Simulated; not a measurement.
The following input was run with an electronic-structure code.

```yaml
crystal:
  lattice:
    - [3.2370333809, 0.0, 0.0]
    - [0.0, 3.2370333809, 0.0]
    - [0.0, 0.0, 3.2370333809]
  atoms:
    - { symbol: In, position: [0.5, 0.5, 0.5] }
    - { symbol: Rh, position: [0.0, 0.0, 0.0] }
basis:
  ecutwfc: 420
kpoints:
  mp_grid: { grid: [14, 14, 14] }
  band_path:
    path:
      - [[0.0, 0.0, 0.0], [0.0, 0.5, 0.0], [0.5, 0.5, 0.0], [0.0, 0.0, 0.0], [0.5, 0.5, 0.5], [0.0, 0.5, 0.0]]
      - [[0.5, 0.5, 0.5], [0.5, 0.5, 0.0]]
    npoints: 14
hamiltonian:
  xc: pbe
scf:
  occupations: { method: gaussian, width: 0.1 }
  n_extra_bands: 6
output:
  forces: true
  stress: true
  eigenvalues: true
  populations: true
  dos: { projected: true, de: 0.02, nscf_kmesh: { grid: [21, 21, 21] } }
  bader: true
  write_density: true
  write_potential: true
  elf: true
  volumetric_format: npy
```

Launched with
```bash
dft run input.yaml --threads 1 --pin off --max-ram 2560MiB --backend cpu --events-out ev --progress --plain --runs-dir out
```

Level of theory: DFT PBE, scalar-relativistic, plane waves, PAW.

From the run's log, abridged:

```
scf.n_extra_bands = 6 over 15 filled bands (N_el = 30.0): the run solves 21 bands
Pseudopotentials: kind: paw
Pseudopotential: In, paw, valence charge 13, recommended cutoff 420 eV (normal)
Pseudopotential: Rh, paw, valence charge 17, recommended cutoff 420 eV (normal)
Functional definition: PBE
Crystal: 2 atoms, lattice volume = 33.919 Å³
Basis set: ecut = 420 eV, 691 PW (Γ), exchange–correlation on 48×48×48 points (8 copies of the dense FFT grid, shifted against one another)
Bands: 21, of which v1, the nominal top of the filled ones, is band 15 counted from 1 (14 counted from 0)
Symmetry: 48 space group operations
Space group: Pm-3m (ITA 221), of the structure as read, at distance tolerance 3.2e-5 Å
k-points: 120 of 2744
Initial density: superposition of atomic densities (neutral atoms: chi_scale 0, normalization atom), corrected by the library's trained network
Initial wavefunctions: pseudopotential atomic-orbital guess
Functional: x = pbe(κ = 0.804, μ = 0.21951497), c = pbe(β = 0.06672455)
SCF iter   1: F=—  HF=-12001.527173 eV  |F-HF|=—  |Δ(HF+E_count)|=         —  Δρ=2.55e-3  dr2=1.18e-3  ethr=1.77e-3  ⟨swp⟩=5.7  Hψ=11106  notcnv=0  defer=6
SCF iter   2: F=—  HF=-12001.527749 eV  |F-HF|=—  |Δ(HF+E_count)|=   5.76e-4  Δρ=1.46e-3  dr2=5.19e-4  ethr=3.92e-6  ⟨swp⟩=3.0  Hψ=5653  notcnv=0  defer=17
SCF iter   3: F=—  HF=-12001.527759 eV  |F-HF|=—  |Δ(HF+E_count)|=   9.70e-6  Δρ=2.49e-4  dr2=9.90e-6  ethr=1.73e-6  ⟨swp⟩=2.5  Hψ=3320  notcnv=0  defer=17
SCF iter   4: F=—  HF=-12001.527753 eV  |F-HF|=—  |Δ(HF+E_count)|=   6.39e-6  Δρ=7.96e-5  dr2=1.60e-6  ethr=3.30e-8  ⟨swp⟩=2.0  Hψ=3382  notcnv=0  defer=17
SCF iter   5: F=-12001.527752 eV  HF=-12001.527752 eV  |F-HF|=2.49e-8  |Δ(HF+E_count)|=   6.56e-7  Δρ=1.46e-5  dr2=5.02e-8  ethr=5.34e-9  ⟨swp⟩=2.0  Hψ=3168  notcnv=0  defer=17
SCF iter   6: F=-12001.527752 eV  HF=-12001.527752 eV  |F-HF|=5.09e-11  |Δ(HF+E_count)|=   3.63e-9  Δρ=1.46e-6  dr2=3.42e-10  ethr=1.67e-10  ⟨swp⟩=8.6  Hψ=15046  notcnv=0
SCF 1 converged in 6 iterations: F = -12001.527752 eV  dr2 = 3.42e-10
SCF converged after 6 iterations
Free energy (F): -12001.527752 eV
Harris-Foulkes:  -12001.527752 eV  (|F-HF|=5.09e-11)
Internal energy: -12001.521019 eV  (E = F + TS)
E sigma→0 (E₀):  -12001.524385 eV
Entropy (-TS):   -0.006733 eV (-3.367 meV/atom)
Fermi energy:    17.363694 eV
--- Per-component energies (eV) ---
  E_band       = -95.906658
  E_kinetic    = 821.412812
  E_local      = -2689.027134  (includes V_loc(G=0)·N_el)
  E_nonlocal   = 725.232961
  E_hartree    = 1002.582319
  E_xc         = -437.749278
  E_vxc        = -378.782755  (∫ρ·V_xc dr)
  E_paw        = -7745.278132  (= ΣΔE_a)
  E_vpaw       = -579.907206  (= ΣTr[D̂ρ^β])
  E_aug_tail   = 0.000898  (compensation charges beyond the density's cutoff)
  E_ewald      = -3678.695466
  E_smearing   = -0.006733  (= −TS)
--- Forces (eV/Å), atoms counted from 1 ---
  atom   1  In     0.00000000     0.00000000     0.00000000
  atom   2  Rh     0.00000000     0.00000000     0.00000000
--- Stress (GPa, compression-positive) ---
        0.000545       0.000000       0.000000
        0.000000       0.000545       0.000000
        0.000000       0.000000       0.000545
  P = ⅓ Tr σ = 0.0005 GPa (0.005 kbar)
--- Band table (eV; the first three rows and the last of 120) ---
  k-point 0: bands = ["-60.7460", "-28.6642", "-28.6642", "-28.6642", "2.4513", "2.4513", "2.9014", "2.9014", "2.9014", "7.2233", "14.1388", "14.1388", "16.1750", "16.1750", "16.1750", "21.8808", "21.8808", "21.8808", "27.8176", "28.7762", "28.7762"]
  k-point 1: bands = ["-60.7458", "-28.6670", "-28.6639", "-28.6639", "2.4546", "2.4706", "2.8959", "2.8959", "2.9032", "7.3079", "14.1397", "14.1508", "16.0866", "16.0866", "16.1702", "21.3474", "22.0729", "22.0729", "28.0652", "28.7004", "29.1967"]
  k-point 2: bands = ["-60.7454", "-28.6750", "-28.6634", "-28.6634", "2.4641", "2.5247", "2.8804", "2.8804", "2.9083", "7.5609", "14.1422", "14.1618", "15.8592", "15.8592", "16.1570", "20.1972", "22.6105", "22.6105", "28.1861", "28.4896", "30.6559"]
  k-point 119: bands = ["-60.7369", "-28.7105", "-28.7105", "-28.7105", "2.6141", "2.6141", "2.6141", "3.1394", "3.1394", "12.8166", "12.8166", "12.8166", "16.9034", "16.9034", "17.5080", "21.5670", "21.5670", "21.5670", "22.8353", "22.8353", "22.8353"]
--- Löwdin populations: 2 sites ---
  site symbol q [e]
     0     In     13.0196
     1     Rh     16.9038
  spilling = 0.002553 (of n_electrons = 30.000000)
--- Bader charges: 2 sites ---
  site symbol charge [e]  shift [e]
     0     In      0.6402     0.0002
     1     Rh     -0.6402     0.0002
  estimated error of the sums over rays = 4.9e-4 e
```

The calculation finished and met its thresholds.

The run took 21 s on 1 thread of Arm Neoverse V2, with other jobs on the host, peak memory 0.38 GiB.